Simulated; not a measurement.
Runs of the program on CuO. The typed cell holds 2 atoms: a = 2.993 Å, b = 2.993 Å, c = 2.993 Å, α = 60.00°, β = 60.00°, γ = 60.00°. The cell comes from a database or a generator and needn't be the stable form of this composition.

```csv
task,level,U,cell,k mesh,points for each segment of the path,hubbard projectors,double counting,gap on the mesh (eV),pressure (GPa),largest force (eV/Å)
relaxation of cell and atoms,RPBE+D3(BJ),-,relaxed,11 × 11 × 11,-,-,-,none,0.0,-
band structure,LDA,-,as given,11 × 11 × 11,14,-,-,none,1.5,0.60
phonons,LDA,-,as given,9 × 9 × 9,-,-,-,none,-,-
band structure,PBEsol+U,Cu d U = 4.5 eV,as given,11 × 11 × 11,14,ortho-atomic (the default),fll (the default),none,(a),1.07
density of states,LDA,-,as given,11 × 11 × 11,-,-,-,none,1.5,0.60
```

Alike in all rows: potentials or basis built-in PAW; no spin polarisation; cutoff (eV) 420; smearing fermi-dirac 0.05 eV.

Q: Estimate the missing entries.

A: (a) 11.3.

Caveats: an odd number of electrons without spin polarisation forces a metal; a magnetic or distorted state may lie lower; the run has no spin polarisation; the PAW data sets come from PBE, with cores solved anew for the run's functional, which leaves a small shift of forces and pressure; semilocal functionals often make such compounds metallic where correlation or magnetic order opens a gap, which also shifts bond lengths (some runs); the plane-wave basis is chosen anew once the cell has moved, so the energies of steps on either side of that aren't comparable (some runs); pairwise dispersion overbinds metals, which lowers pressure and volume (some runs).

A gap of «none» marks a metal or a gap under the smearing width.

Runs at the PBE level aren't shown here.

Timing: 5 timed runs behind this took 13 s to 1.7 min of wall time each (median 28 s), on 2 threads of Arm Neoverse V1 or Arm Neoverse V2. For example: LDA band structure (2 atoms), 13 s; PBEsol+U band structure (2 atoms), 25 s; LDA phonon run, 49 s; RPBE+D3(BJ) cell relaxation (2 atoms), 1.7 min. The times give a sense of scale, and aren't a controlled comparison. The hosts were shared, so the times are rough. The program was a development build.
